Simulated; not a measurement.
Co2As:

```
As Co
1.0
     3.91560    0.00000    0.00000
    -1.95780    3.39101    0.00000
     0.00000    0.00000    2.76050
As Co
1 2
Cartesian
  0.0000 0.0000 1.3802
  0.0000 2.2607 1.3802
  1.9578 1.1303 0.0000
```

The cell comes from a database or a generator and needn't be the stable form of this composition.

* Program: an electronic-structure code
* Task: relaxation of cell and atoms
* Functional: revPBE
* Dispersion: D4
* Potentials or basis: built-in PAW
* Cutoff: 420 eV (not typed: the program's choice for these potentials)
* k mesh: 8 × 8 × 10
* Occupations: fermi-dirac, width 0.05 eV
* Spin: collinear spin, ferromagnetic start
* Starting moments: [0.0, 2.0, 2.0] μB

At the start: volume 12.22 Å³/atom.

Q: Where does the relaxation end?

A: It ends after 5 steps and the volume is 11.63 Å³/atom (-4.8 %); space group P-6m2 (No. 187, to 0.05 Å); moment 1.49 μB per cell.

Step by step:
```tsv
step	energy change (eV)	largest force (eV/Å)	volume (Å³)
1	0.0000	0.0000	36.65
2	-0.0451	0.0000	35.30
3	-0.0489	0.0000	34.86
4	-0.0490	0.0000	34.88
5	-0.0478	0.0000	34.88
```

Final structure:
```cif
data_structure
_symmetry_space_group_name_H-M 'P 1'
_symmetry_Int_Tables_number 1
_cell_length_a 3.8699
_cell_length_b 3.8699
_cell_length_c 2.6890
_cell_angle_alpha 90.000
_cell_angle_beta 90.000
_cell_angle_gamma 120.000
_cell_volume 34.88
loop_
_atom_site_label
_atom_site_type_symbol
_atom_site_fract_x
_atom_site_fract_y
_atom_site_fract_z
_atom_site_occupancy
As1 As 0.00000 0.00000 0.50000 1
Co1 Co 0.33333 0.66667 0.50000 1
Co2 Co 0.66667 0.33333 0.00000 1
```

Caveat: the plane-wave basis is chosen anew once the cell has moved, so the energies of steps on either side of that aren't comparable; pairwise dispersion overbinds metals, which lowers pressure and volume; the PAW data sets come from PBE, with cores solved anew for the run's functional, which leaves a small shift of forces and pressure.

Time and hardware: the revPBE+D4 cell relaxation behind this (3 atoms in its input) took 79 s (wall time) on 2 threads of Arm Neoverse V1, with a peak memory of 0.48 GiB. Launch command: `dft run input.yaml --threads 2 --pin off --max-ram 5632MiB --backend cpu --events-out ev --progress --plain --runs-dir out`. The host was shared, and the program was a development build.
